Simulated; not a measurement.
## Point defect: Mg interstitial in Si

The calculation used DFT PBE, scalar-relativistic, plane waves, PAW. (420 eV cutoff, 3×3×3 k-mesh, Gaussian smearing of 0.01 eV, collinear spin in charge +1 alone)

Host crystal, relaxed:

```yaml
crystal:
  lattice:
    - [0.00000, 2.73505, 2.73505]
    - [2.73505, 0.00000, 2.73505]
    - [2.73505, 2.73505, 0.00000]
  atoms:
    - { symbol: Si, position: [0.75000, 0.75000, 0.75000] }
    - { symbol: Si, position: [0.50000, 0.50000, 0.50000] }
```

Supercell of 32 atoms, rows in host cell vectors: -1 3 -1; 3 -1 -1; -1 -1 -1. Atoms relax at the host's cell from a start displaced at random by 0.06 Å near the defect, so other minima may exist. The cell is small, so energies carry finite-size errors of tenths of an eV. The host's Kohn–Sham gap is 0.61 eV. Atoms are taken from and returned to the elements' standard states. Charged cells are corrected for image charges with the computed static dielectric tensor (mean 13.0) and aligned with the host's potential at far atoms (alignment terms reach 0.47 eV; the program doubts the alignment in some charges, where it is up to 0.47 eV). No band-filling term is added, and the Fermi level counts from the host's valence band top.

Starting moments were lost in some runs.

Defect: Mg interstitial set at (0.000, 0.000, 0.000) of the host cell. Before relaxation its nearest neighbours are 4 Si at 2.37 Å, 6 Si at 2.73 Å.

| charge | E_f at the valence band top (eV) | over the neutral state (eV) | moment (μB) | largest move (Å) | atoms near the site |
| --- | --- | --- | --- | --- | --- |
| +2 | 1.37 | -0.79 | 0.00 | 0.14 | 4 Si at 2.51 Å, 6 Si at 2.78 Å |
| +1 | 1.53 | -0.63 | 0.00 | 0.15 | 4 Si at 2.52 Å, 1 Si at 2.77 Å, 5 Si at 2.78 Å |
| 0 | 2.17 | 0.00 | 0.00 | 0.15 | 4 Si at 2.52 Å, 6 Si at 2.77 Å |

Among the charges computed the stable one is +2 at the valence band top, changing to +1 at 0.16 eV. In charge +1, 0 the cell has partly filled bands: a level of the defect may be part filled, the carrier may sit in the host's bands, or levels may cross between the k points, so transitions that involve it are doubtful. Other sites of the defect weren't tried.

Cost: 4 runs of about 25 core-minutes in all, on Intel Xeon Platinum 8488C (Sapphire Rapids) (shared hosts).